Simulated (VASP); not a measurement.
## Ag2O: equation of state with PBE

Crystal: Ag2O.

```
Ag O
1.0
     3.21547    0.00000    0.00000
    -1.60773    2.78468    0.00000
     0.00000    0.00000    4.98855
Ag O
2 1
Direct
  0.33333 0.66667 0.71262
  0.66667 0.33333 0.28738
  0.00000 0.00000 0.00000
```

The cell comes from a database or a generator and needn't be the stable form of this composition.

```
Program             : VASP 6.6.1
Task                : equation of state
Functional          : PBE
Potentials or basis : VASP PAW PBE potentials, release 64 (Ag, O)
Cutoff              : 520 eV
k mesh              : 10 × 10 × 6
Occupations         : fermi-dirac, width 0.05 eV
Spin                : no spin polarisation
```

```
Equilibrium volume                        : 14.73 Å³/atom
Bulk modulus at fixed shape and positions : 105 GPa
Pressure derivative of the bulk modulus   : 5.4
```

Energy against volume, from the lowest point:
```tsv
volume (Å³/atom)	energy (meV/atom)
13.996	12.79
14.294	4.02
14.591	0.00
14.889	0.17
15.187	4.02
15.485	11.09
15.783	20.99
```

All runs of the series together: 3.8 min on 1 thread of AMD EPYC 9R45 (Zen 5), with other jobs on the host.

Caveat: the cell was scaled at fixed shape and fractional positions, which overstates the stiffness of a crystal with free parameters, most of all of layers and chains.
